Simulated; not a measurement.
# RuN (F-43m): convergence with k mesh

Aim: find how far k mesh must go before the results for RuN settle, at LDA. This setting moves, with any that are tied to it; all else stays.

Everything below comes from runs of the program. Logs are shortened: lines on timing, memory, paths and dates and some standing lists are left out, and cuts for length are marked.

## Step 1: The crystal as given

It takes space group F-43m (No. 216, cubic). The conventional cell has a = 4.564 Å, b = 4.564 Å, c = 4.564 Å, α = 90.00°, β = 90.00°, γ = 90.00°. Ru (site symmetry -43m) is surrounded by 4 N at 1.98 Å. N (site symmetry -43m) has 4 Ru at 1.98 Å as nearest neighbours.

The cell comes from a database or a generator and needn't be the stable form of this composition.

## Step 2: With k mesh 3 × 3 × 3

Contents of input.yaml:

```yaml
crystal:
  lattice:
    - [0.0, 2.282137, 2.282137]
    - [2.282137, 0.0, 2.282137]
    - [2.282137, 2.282137, 0.0]
  atoms:
    - { symbol: Ru, position: [0.0, 0.0, 0.0] }
    - { symbol: "N", position: [0.25, 0.25, 0.25] }
hamiltonian:
  xc: lda
  pseudopotentials: { kind: paw }
kpoints:
  mp_grid: { grid: [3, 3, 3] }
scf:
  occupations: { method: fermi_dirac, width: 0.1 }
output:
  forces: true
  stress: true
  eigenvalues: true
```

Potentials or basis: built-in PAW.

Run with:

```
$ dft run input.yaml --threads 2 --pin off --max-ram 5632MiB --backend cpu --events-out ev --progress --plain --runs-dir out
```

Log:

```text
Warning: RAYON_NUM_THREADS=2 ignored (pool sized by the plan → 2); use --threads N
Engine: dft, x86_64-unknown-linux-gnu
Pseudopotentials: kind: paw
Pseudopotential: Ru, paw, valence charge 16, recommended cutoff 420 eV (normal), Ru.paw
Pseudopotential: N, paw, valence charge 5, recommended cutoff 420 eV (normal), N.paw
Functional definition: SPW92
  exchange = slater_x
  correlation = pw_c
Crystal: 2 atoms, lattice volume = 23.771 Å³
Basis set: ecut = 420 eV, 459 PW (Γ)
Bands: 15, of which v1, the nominal top of the filled ones, is band 11 counted from 1 (10 counted from 0)
Symmetry: 24 space group operations
Space group: F-43m (ITA 216), of the structure as read, at distance tolerance 2.9e-5 Å
k-points: 4 of 27 (time reversal used)
Non-local potential: Ru, projectors of the file, l = 0: 3, l = 1: 2, l = 2: 2, l = 3: 1
Non-local potential: N, projectors of the file, l = 0: 2, l = 1: 2, l = 2: 1
PAW form: soft (Blöchl's): semilocal exchange-correlation on the pseudo side does not see the compensation charge
PAW frozen core: Ru, regenerated for the run's functional, and the local potential with it (the file was generated under x = pbe(κ = 0.804, μ = 0.2195149727645171), c = pbe(β = 0.06672455060314922))
PAW frozen core: N, regenerated for the run's functional, and the local potential with it (the file was generated under x = pbe(κ = 0.804, μ = 0.2195149727645171), c = pbe(β = 0.06672455060314922))
PAW one-centre angular grid: Ru, 590 points (default); XC on 64 Gauss nodes
PAW one-centre angular grid: N, 110 points (default); XC on 64 Gauss nodes
Initial density: superposition of atomic densities (neutral atoms: chi_scale 0, normalization atom), corrected by the library's trained network
Initial wavefunctions: pseudopotential atomic-orbital guess
Functional: x = slater, c = lda
SCF iter   1: F=—  HF=-6131.740094 eV  |F-HF|=—  |Δ(HF+E_count)|=         —  Δρ=1.03e-2  dr2=1.68e-2  ethr=1.77e-3  ⟨swp⟩=5.0  Hψ=331  notcnv=0
preconditioner: auto → none  [insulator: Δε(μ)=0.506 eV  Ē_g=10.961 eV  σ=0.100 eV  W_gap=0.76  n_scr=8 (ndim 8)  ℏωp=27.5 eV  f_vac=0.008  D(μ)=1.22/eV (n_scr^D=14)  ε∞_Penn≈7.3]
SCF iter   2: F=—  HF=-6131.735541 eV  |F-HF|=—  |Δ(HF+E_count)|=   4.55e-3  Δρ=3.57e-3  dr2=1.50e-3  ethr=8.00e-5  ⟨swp⟩=2.8  Hψ=130  notcnv=0
SCF iter   3: F=—  HF=-6131.735516 eV  |F-HF|=—  |Δ(HF+E_count)|=   2.55e-5  Δρ=1.18e-3  dr2=1.58e-4  ethr=7.15e-6  ⟨swp⟩=1.0  Hψ=60  notcnv=0
SCF iter   4: F=—  HF=-6131.735527 eV  |F-HF|=—  |Δ(HF+E_count)|=   1.12e-5  Δρ=7.73e-5  dr2=8.29e-7  ethr=7.52e-7  ⟨swp⟩=1.2  Hψ=67  notcnv=0
SCF iter   5: F=—  HF=-6131.735522 eV  |F-HF|=—  |Δ(HF+E_count)|=   4.50e-6  Δρ=4.72e-6  dr2=2.61e-9  ethr=3.95e-9  ⟨swp⟩=2.2  Hψ=90  notcnv=0
SCF iter   6: F=-6131.735522 eV  HF=-6131.735522 eV  |F-HF|=3.27e-11  |Δ(HF+E_count)|=  7.86e-10  Δρ=6.88e-7  dr2=6.14e-11  ethr=1.24e-11  ⟨swp⟩=2.0  Hψ=184  notcnv=0
SCF 1 converged in 6 iterations: F = -6131.735522 eV  dr2 = 6.14e-11
SCF converged after 6 iterations
Free energy (F): -6131.735522 eV
Harris-Foulkes:  -6131.735522 eV  (|F-HF|=3.27e-11)
Internal energy: -6131.693797 eV  (E = F + TS)
E sigma→0 (E₀):  -6131.714660 eV
Entropy (-TS):   -0.041725 eV (-20.862 meV/atom)
Fermi energy:    16.385850 eV
--- Per-component energies (eV) ---
  E_band       = -148.728090
  E_kinetic    = 640.930549
  E_local      = -1829.232797  (includes V_loc(G=0)·N_el)
  E_nonlocal   = 397.135047
  E_hartree    = 599.443090
  E_xc         = -246.532533
  E_vxc        = -311.673971  (∫ρ·V_xc dr)
  E_paw        = -3459.413064  (= ΣΔE_a)
  E_vpaw       = -244.772719  (= ΣTr[D̂ρ^β])
  E_aug_tail   = -0.000146  (compensation charges beyond the density's cutoff)
  E_ewald      = -2234.675672
  E_core_change = 0.651729  (= ΣΔE_core)
  E_smearing   = -0.041725  (= −TS)
  E_closure    = -0.000000  (closes the sum)
  Σ components = -6131.735522   (vs F -6131.735522, Δ=0.00e0)
--- Forces (eV/Å), atoms counted from 1 ---
  atom   1  Ru    -0.00000000    -0.00000000    -0.00000000
  atom   2  N      0.00000000    -0.00000000    -0.00000000
  max |Σ_I F_I| component: 4.44e-16 eV/Å
--- Stress (GPa, compression-positive) ---
      -16.998955       0.000000       0.000000
        0.000000     -16.998955      -0.000000
        0.000000      -0.000000     -16.998955
  P = ⅓ Tr σ = -16.9990 GPa (-169.990 kbar)
--- Band table (eV) ---
  k-point 0: bands = ["-57.2926", "-27.2949", "-27.2949", "-27.2949", "-0.6521", "8.8899", "8.8899", "8.8899", "14.2064", "14.2064", "17.1425", "20.1362", "20.1362", "20.1362", "30.3989"]
  k-point 1: bands = ["-57.2788", "-27.4524", "-27.3182", "-27.3182", "0.1027", "8.9591", "9.4324", "9.4324", "14.2700", "14.2700", "16.5125", "19.1491", "19.1491", "21.2605", "24.8592"]
  k-point 2: bands = ["-57.2742", "-27.4498", "-27.3527", "-27.3527", "0.3461", "8.1214", "10.3604", "10.3604", "12.8598", "14.9220", "17.7109", "17.7109", "17.7963", "21.9291", "28.6616"]
  k-point 3: bands = ["-57.2695", "-27.4562", "-27.4196", "-27.3472", "0.5522", "8.9666", "10.3575", "10.6348", "12.8933", "14.2418", "16.0101", "17.0607", "18.1396", "25.3793", "25.6045"]
```

Wall time 0.64 s (2 threads of Intel Xeon at 2.50GHz (Skylake/Cascade Lake), shared host); peak memory 0.28 GiB.

Results:

- Free energy: -6131.7355 eV
- Pressure: -17.0 GPa
- Band gap on the k mesh: none (metal or under the smearing width)

## Step 3: With k mesh 4 × 4 × 4

input.yaml, as its differences from that of step 2:

```diff
@@ -12,3 +12,3 @@
 kpoints:
-  mp_grid: { grid: [3, 3, 3] }
+  mp_grid: { grid: [4, 4, 4] }
 scf:
```

Potentials or basis: built-in PAW.

Run with:

```
$ dft run input.yaml --threads 2 --pin off --max-ram 5632MiB --backend cpu --events-out ev --progress --plain --runs-dir out
```

Wall time 0.78 s (2 threads of Intel Xeon at 2.50GHz (Skylake/Cascade Lake), shared host); peak memory 0.28 GiB.

Results:

```yaml
Free_energy: -6131.8237 eV
Pressure: -16.2 GPa
Band_gap_on_the_k_mesh: none (metal or under the smearing width)
```

## Step 4: With k mesh 5 × 5 × 5

input.yaml, as its differences from that of step 3:

```diff
@@ -12,3 +12,3 @@
 kpoints:
-  mp_grid: { grid: [4, 4, 4] }
+  mp_grid: { grid: [5, 5, 5] }
 scf:
```

Run with:

```
$ dft run input.yaml --threads 2 --pin off --max-ram 5632MiB --backend cpu --events-out ev --progress --plain --runs-dir out
```

It took 0.96 s on 2 threads of Intel Xeon at 2.50GHz (Skylake/Cascade Lake), shared host; peak memory 0.28 GiB.

Results:

- Free energy: -6131.7746 eV
- Pressure: -16.2 GPa
- Band gap on the k mesh: none (metal or under the smearing width)

## Step 5: With k mesh 6 × 6 × 6

input.yaml, as its differences from that of step 4:

```diff
@@ -12,3 +12,3 @@
 kpoints:
-  mp_grid: { grid: [5, 5, 5] }
+  mp_grid: { grid: [6, 6, 6] }
 scf:
```

Run with:

```
$ dft run input.yaml --threads 2 --pin off --max-ram 5632MiB --backend cpu --events-out ev --progress --plain --runs-dir out
```

It took 0.99 s on 2 threads of Intel Xeon at 2.50GHz (Skylake/Cascade Lake), shared host; peak memory 0.29 GiB.

What came out:

* Free energy: -6131.8147 eV
* Pressure: -16.9 GPa
* Band gap on the k mesh: none (metal or under the smearing width)

## Step 6: With k mesh 7 × 7 × 7

input.yaml, as its differences from that of step 5:

```diff
@@ -12,3 +12,3 @@
 kpoints:
-  mp_grid: { grid: [6, 6, 6] }
+  mp_grid: { grid: [7, 7, 7] }
 scf:
```

Potentials or basis: built-in PAW.

Run with:

```
$ dft run input.yaml --threads 2 --pin off --max-ram 5632MiB --backend cpu --events-out ev --progress --plain --runs-dir out
```

It took 1.1 s on 2 threads of Intel Xeon at 2.50GHz (Skylake/Cascade Lake), shared host; peak memory 0.29 GiB.

Results (log left out):

* Free energy: -6131.7902 eV
* Pressure: -16.3 GPa
* Band gap on the k mesh: none (metal or under the smearing width)

## Step 7: With k mesh 9 × 9 × 9

input.yaml, as its differences from that of step 6:

```diff
@@ -12,3 +12,3 @@
 kpoints:
-  mp_grid: { grid: [7, 7, 7] }
+  mp_grid: { grid: [9, 9, 9] }
 scf:
```

Run with:

```
$ dft run input.yaml --threads 2 --pin off --max-ram 5632MiB --backend cpu --events-out ev --progress --plain --runs-dir out
```

Run time: 1.5 s. Hardware: 2 threads of Intel Xeon at 2.50GHz (Skylake/Cascade Lake), shared host; peak memory 0.29 GiB.

The run converged. Its results:

```yaml
Free_energy: -6131.7939 eV
Pressure: -16.4 GPa
Band_gap_on_the_k_mesh: none (metal or under the smearing width)
```

## Step 8: With k mesh 11 × 11 × 11

input.yaml, as its differences from that of step 7:

```diff
@@ -12,3 +12,3 @@
 kpoints:
-  mp_grid: { grid: [9, 9, 9] }
+  mp_grid: { grid: [11, 11, 11] }
 scf:
```

Run with:

```
$ dft run input.yaml --threads 2 --pin off --max-ram 5632MiB --backend cpu --events-out ev --progress --plain --runs-dir out
```

Wall time 1.9 s (2 threads of Intel Xeon at 2.50GHz (Skylake/Cascade Lake), shared host); peak memory 0.31 GiB.

It converged, with:

| Property | Result |
| --- | --- |
| Free energy | -6131.7948 eV |
| Pressure | -16.5 GPa |
| Band gap on the k mesh | none (metal or under the smearing width) |

## Step 9: With k mesh 14 × 14 × 14

input.yaml, as its differences from that of step 8:

```diff
@@ -12,3 +12,3 @@
 kpoints:
-  mp_grid: { grid: [11, 11, 11] }
+  mp_grid: { grid: [14, 14, 14] }
 scf:
```

Potentials or basis: built-in PAW.

Run with:

```
$ dft run input.yaml --threads 2 --pin off --max-ram 5632MiB --backend cpu --events-out ev --progress --plain --runs-dir out
```

It took 3.1 s on 2 threads of Intel Xeon at 2.50GHz (Skylake/Cascade Lake), shared host; peak memory 0.34 GiB.

Results (log left out):

```yaml
Free_energy: -6131.7958 eV
Pressure: -16.5 GPa
Band_gap_on_the_k_mesh: none (metal or under the smearing width)
```

## Step 10: With k mesh 16 × 16 × 16

input.yaml, as its differences from that of step 9:

```diff
@@ -12,3 +12,3 @@
 kpoints:
-  mp_grid: { grid: [14, 14, 14] }
+  mp_grid: { grid: [16, 16, 16] }
 scf:
```

Run with:

```
$ dft run input.yaml --threads 2 --pin off --max-ram 5632MiB --backend cpu --events-out ev --progress --plain --runs-dir out
```

It took 4 s on 2 threads of Intel Xeon at 2.50GHz (Skylake/Cascade Lake), shared host; peak memory 0.36 GiB.

Results (log left out):

| Item | Value |
| --- | --- |
| Free energy | -6131.7956 eV |
| Pressure | -16.5 GPa |
| Band gap on the k mesh | none (metal or under the smearing width) |

## Step 11: Summary

| k mesh | energy less the tightest run, at zero smearing (meV/atom) | pressure (GPa) | SCF cycles | CPU time (s) | peak memory (GiB) |
| --- | --- | --- | --- | --- | --- |
| 3 × 3 × 3 | 30.14 | -17.00 | 6 | 0.94 | 0.28 |
| 4 × 4 × 4 | -17.60 | -16.22 | 6 | 1.2 | 0.28 |
| 5 × 5 × 5 | 8.60 | -16.24 | 6 | 1.4 | 0.28 |
| 6 × 6 × 6 | -10.13 | -16.89 | 6 | 1.5 | 0.29 |
| 7 × 7 × 7 | 1.48 | -16.33 | 6 | 1.7 | 0.29 |
| 9 × 9 × 9 | -0.22 | -16.44 | 6 | 2.5 | 0.29 |
| 11 × 11 × 11 | -0.07 | -16.47 | 6 | 3.4 | 0.31 |
| 14 × 14 × 14 | -0.12 | -16.50 | 6 | 5.6 | 0.34 |
| 16 × 16 × 16 | 0.00 | -16.50 | 6 | 7.4 | 0.36 |

Against the tightest run, the energy stays within 1 meV/atom from 9 × 9 × 9 on; the pressure stays within 0.1 GPa from 9 × 9 × 9 on. Meshes of other sizes hit other points, so gaps and Fermi surfaces needn't settle smoothly. The tightest run that finished is the yardstick and may itself not be fully converged.

Caveats: so large a pressure means that the cell lies far from this level's equilibrium, or that cutoff or potentials fall short; the PAW data sets come from PBE, with cores solved anew for the run's functional, which leaves a small shift of forces and pressure.
